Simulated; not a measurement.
A 10-atom cell of K₂NaAlH₆ (Fm-3m) from a materials database, relaxed with r2SCAN: space group Fm-3m (No. 225), cubic; a = 8.043 Å in the conventional setting, 13.01 Å³ an atom. K has 12 H at 2.85 Å; Na has 6 H at 2.26 Å; Al has 6 H at 1.76 Å; H has 1 Al at 1.76 Å and 1 Na at 2.26 Å and 4 K at 2.85 Å. The primitive cell holds 10 atoms in 130.09 Å³. (Simulation; spin polarisation is off.)

Computed values: PBE gives a gap of 2.45 eV and PBE0 (25 % exact exchange) 4.21 eV; one over PBE's mean ε∞ is 0.310. HSE06 (4×4×4) gives a least gap of 3.49 eV and a least direct gap of 3.94 eV. In PBE's bands the lowest conduction level rises by 0.058 eV from Γ to the point 0.0781 1/Å along Γ–X; the direct gap at Γ is 2.88 eV. PBEsol's static dielectric constant, on its own cell, is 8.3. r2SCAN's ε∞ is 3.02.

**Question.** What is the density?

**Answer.** The cell holds 2 K, 1 Na, 1 Al, 6 H: M = 2×39.098 + 1×22.990 + 1×26.982 + 6×1.008 = 134.22 u in V = 130.09 Å³. ρ = 1.66054 × M/V = 1.66054 × 134.22/130.09 = 1.713 g/cm³, for the static r2SCAN lattice.

**Question.** Taking the gap as linear in the share of unscreened exchange, estimate the gap of the hybrid whose share is 1/ε∞.

**Answer.** The slope is (4.21 − 2.45)/0.25 = 7.04 eV per unit share, so E_g ≈ 2.45 + 7.04 × 0.310 = 4.63 eV. The run with that share gives 4.64 eV (4×4×4 mesh), +0.01 eV from the straight line.

**Question.** At what wavelength does absorption set in by HSE06, excitons left aside?

**Answer.** λ = 1239.84 eV nm/E: 355 nm for the least gap, where it needs phonons and is weak, and 315 nm for direct transitions. That lies in the ultraviolet, so by this gap the crystal is transparent to visible light.

**Question.** Estimate the electron mass at Γ from the rise of PBE's conduction level.

**Answer.** A parabola gives m*/mₑ = (ħ²/2mₑ) k²/ΔE = 3.810 × 0.0781²/0.058 = 0.401. The band flattens away from Γ; with E(1 + E/E_g) = ħ²k²/2m* the mass at the edge is 0.401/(1 + 0.058/2.88) = 0.393 (1/E_g is only a rough value for the bending). It is PBE's mass, and a gap that is too small makes it too light.

**Question.** With that mass, what binding energy and radius does a hydrogenic donor have?

**Answer.** E_D = 13.606 eV × m*/ε⁰² = 13.606 × 0.393/8.3² = 78 meV; a_D = 0.529 Å × ε⁰/m* = 11 Å. That is only a cell or two, so the model fails here and the numbers are a rough scale.

**Question.** What refractive index and reflectivity at normal incidence follow, below the gap and above the phonons?

**Answer.** n = √3.02 = 1.738; R = ((n − 1)/(n + 1))² = (0.738/2.738)² = 7.3 % a face.

**Question.** As a gate dielectric 5 nm thick, what equivalent oxide thickness and capacitance would it have, with 3.9 for amorphous SiO₂?

**Answer.** EOT = t × 3.9/κ = 5 × 3.9/8.3 = 2.35 nm; C/A = ε₀κ/t = 8.854 × 8.3/5 = 14.7 fF/µm². This takes the ideal crystal's mean κ, without interface layers.

The meshes of the hybrids are coarse, so their gaps aren't converged to the digits shown.

Time and hardware: 11 timed runs behind this took 1.4 to 49 s of wall time each (median 14 s), on 4 threads of Intel Xeon Platinum 8175M (Skylake/Cascade Lake). Of these: PBE band structure (10 atoms), 2.2 s; PBE relaxation (10 atoms), 4.2 s; PBEsol relaxation (10 atoms), 4.6 s; PBEsol phonon run, 32 s; PBE0 single point (10 atoms), 42 s; HSE06 single point (10 atoms), 42 s. Launch command: `dft run input.yaml --threads 4 --pin off --max-ram 7372MiB --backend cpu --events-out ev --progress --plain --runs-dir out`. This isn't a like-for-like benchmark. The hosts were shared with other jobs. The program was a development build.
